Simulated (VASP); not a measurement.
Crystal: BaSi.

```
Ba Si
1.0
     2.51400   -5.96450    0.00000
     2.51400    5.96450    0.00000
     0.00000    0.00000    4.13100
Ba Si
2 2
Direct
  0.86000 0.14000 0.25000
  0.14000 0.86000 0.75000
  0.56200 0.43800 0.25000
  0.43800 0.56200 0.75000
```

```yaml
Program: VASP 6.6.1
Task: relaxation of cell and atoms
Functional: LDA
Potentials_or_basis: VASP PAW LDA potentials, release 64 (Ba_sv, Si)
Cutoff: 600 eV
k_mesh: 8 × 8 × 10
Occupations: methfessel-paxton, width 0.1 eV
Spin: no spin polarisation
```

At the start: pressure -1.9 GPa; volume 30.97 Å³/atom.

Q: How do energy, volume and symmetry change on relaxing?

A: Over 10 steps the energy falls by 16.6 meV/atom and the volume is 29.50 Å³/atom (-4.8 %); space group Cmcm (No. 63, to 0.05 Å).

Step by step:
```
step  energy change (eV)  largest force (eV/Å)  pressure (GPa)  volume (Å³)
   1              0.0000                0.5224           -1.95       123.89
   2             -0.0531                0.1887            0.41       117.26
   3             -0.0533                0.2093            0.27       117.60
   4             -0.0594                0.1137            0.14       117.97
   5             -0.0617                0.0781            0.00       118.37
   6             -0.0642                0.0516           -0.09       118.49
   7             -0.0659                0.0148           -0.25       118.70
   8             -0.0660                0.0141            0.19       117.44
   9             -0.0664                0.0068           -0.02       118.03
  10             -0.0665                0.0065            0.00       117.99
```

Final structure:
```cif
data_structure
_symmetry_space_group_name_H-M 'P 1'
_symmetry_Int_Tables_number 1
_cell_length_a 6.4450
_cell_length_b 6.4450
_cell_length_c 4.0372
_cell_angle_alpha 90.000
_cell_angle_beta 90.000
_cell_angle_gamma 135.284
_cell_volume 117.99
loop_
_atom_site_label
_atom_site_type_symbol
_atom_site_fract_x
_atom_site_fract_y
_atom_site_fract_z
_atom_site_occupancy
Ba1 Ba 0.85677 0.14323 0.25000 1
Ba2 Ba 0.14323 0.85677 0.75000 1
Si1 Si 0.55750 0.44250 0.25000 1
Si2 Si 0.44250 0.55750 0.75000 1
```

The LDA cell relaxation behind this (4 atoms in its input) took 11 min (wall time) on 2 MPI ranks of AMD EPYC 9R45 (Zen 5). Command: `mpirun -np 2 vasp_std > vasp.out`. The host was shared with other jobs.
